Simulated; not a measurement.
**Two runs on MgAu**

The cell is the one relaxed in the Materials Project (mp-437), not relaxed further here; entries there can be hypothetical. The listed cell was then made from it by scaling, straining or moving an atom.

First run: DFT, PBE, PAW with the program's default frozen-core files, scalar-relativistic.

Command: `dft run input.yaml --threads 1 --pin off --max-ram 2048MiB --backend cpu --events-out ev --progress --plain --runs-dir out` The run took 4.1 s on 1 thread of Arm Neoverse V1, on a shared host, peak memory 0.38 GiB.

```yaml
crystal:
  lattice:
    - [3.3166168318, 0.0, 0.0]
    - [0.0, 3.3166168318, 0.0]
    - [0.0, 0.0, 3.3166168318]
  atoms:
    - { symbol: Mg, position: [0.5, 0.5, 0.5] }
    - { symbol: Au, position: [0.0, 0.0, 0.0] }
kpoints:
  mp_grid: { grid: [12, 12, 12] }
scf:
  occupations: { method: fermi_dirac, width: 0.08 }
hamiltonian:
  xc: pbe
  pseudopotentials: { kind: paw }
output:
  forces: true
  stress: true
  eigenvalues: true
  efg: { contact_densities: true }
```

Result: converged; pressure -0.74 GPa; 6 SCF iterations.

Spin–orbit coupling is left out, though it moves levels of the heavy atoms by tenths of an eV or more.

The input is then changed:

```diff
@@ -5,6 +5,6 @@
     - [0.0, 0.0, 3.3166168318]
   atoms:
-    - { symbol: Mg, position: [0.5, 0.5, 0.5] }
-    - { symbol: Au, position: [0.0, 0.0, 0.0] }
+    - { symbol: Mg, position: [0.5, 0.5, 0.5], spin: -1.0 }
+    - { symbol: Au, position: [0.0, 0.0, 0.0], spin: -0.5 }
 kpoints:
   mp_grid: { grid: [12, 12, 12] }
@@ -19,3 +19,5 @@
   eigenvalues: true
   efg: { contact_densities: true }
+magnetization:
+  spin_polarized: true
```

(1) Predict the outcome of the changed run.

Answers

(1) It converged; pressure -0.74 GPa; moment 0.00 μB; 14 SCF iterations.
